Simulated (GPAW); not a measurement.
Runs of GPAW 26.7.0 on AlN. The structure is hexagonal, space group P6_3mc (No. 186). The conventional cell has a = 3.113 Å, b = 3.113 Å, c = 4.981 Å, α = 90.00°, β = 90.00°, γ = 120.00°. Around Al (site symmetry 3m) lie 4 N at 1.89 Å. N (site symmetry 3m) is surrounded by 4 Al at 1.89 Å. 

```csv
task,level,potentials or basis,cell,k mesh,cutoff (eV),smearing,band path,band points,optimizer,fmax,max steps,grid spacing,gap on the mesh (eV),pressure (GPa),relaxed volume (Å³/atom),largest force (eV/Å)
band structure,PBE,"GPAW PAW data sets (gpaw-data 1.2.1), lcao:dzp",as given,7 × 7 × 4,-,fermi-dirac 0.05 eV,"GMKGALHA,LM,KH",100,-,-,-,0.16 Å,(d),-,-,-
relaxation of cell and atoms,PBEsol+D3,"PAW data sets generated in the run's folder for this functional, pw",relaxed,7 × 7 × 4,800,fermi-dirac 0.05 eV,-,-,BFGS,0.02 eV/Å,60,-,4.18,0.0,10.39,0.01
band structure,RPBE,"the program's PAW data sets (release 1.2.1) made for this functional, pw",as given,7 × 7 × 4,800,fermi-dirac 0.05 eV,"GMKGALHA,LM,KH",100,-,-,-,-,(b),8.4,-,0.14
relaxation of cell and atoms,RPBE+D3(BJ),"the program's PAW data sets (release 1.2.1) made for this functional, pw",relaxed,7 × 7 × 4,800,fermi-dirac 0.05 eV,-,-,LBFGS,0.05 eV/Å,100,-,4.76,0.0,9.82,0.03
band structure,PBE,"GPAW PAW data sets (gpaw-data 1.2.1), pw",as given,7 × 7 × 4,800,fermi-dirac 0.05 eV,"GMKGALHA,LM,KH",60,-,-,-,-,4.23,4.6,-,(c)
single point,TB-mBJ,"GPAW PAW data sets for LDA (gpaw-data 1.2.1), pw",as given,7 × 7 × 4,800,fermi-dirac 0.05 eV,-,-,-,-,-,-,5.76,-,-,-
energy-loss spectrum,BLYP,"PAW data sets generated in the run's folder for this functional, pw",as given,8 × 8 × 5,600,fermi-dirac 0.001 eV,-,-,-,-,-,-,(a),-,-,-
relaxation of cell and atoms,PBEint,"PAW data sets generated in the run's folder for this functional, pw",relaxed,7 × 7 × 4,800,fermi-dirac 0.05 eV,-,-,FIRE,0.01 eV/Å,40,-,3.98,0.1,10.60,-
```

Alike in all rows: no spin polarisation.

Estimate the missing entries.

(a) 4.53; (b) 4.25; (c) 0.13; (d) 4.17.

Caveats: an odd mesh through Γ misses points on the zone boundary, where band edges often lie (some runs); the real-space grid changes only in steps as the cell moves (some runs); the real-space grid adds noise to forces (some runs); the forces don't sum to zero, a sign of grid noise (some runs); the basis of atomic orbitals isn't converged, which shifts pressures, moduli and gaps (some runs); a model potential gives levels but no total energy (some runs); the PAW data sets were made with another functional, which shifts forces and pressure a little (some runs).

Not every run made on this cell is shown here.

Cost: 8 timed runs behind this (inputs of 4 atoms) took 46 s to 7.6 min of wall time each (median 94 s), on one thread of various Arm Neoverse and Intel Xeon processors. Among them: RPBE band structure, 46 s; PBEsol+D3 cell relaxation, 73 s; RPBE+D3(BJ) cell relaxation, 85 s; TB-mBJ single point, 1.7 min; PBE band structure (2 runs), 57 s to 4.1 min each; PBEint cell relaxation, 6.3 min. This isn't a like-for-like benchmark. The hosts were shared with other jobs, which can slow a run.
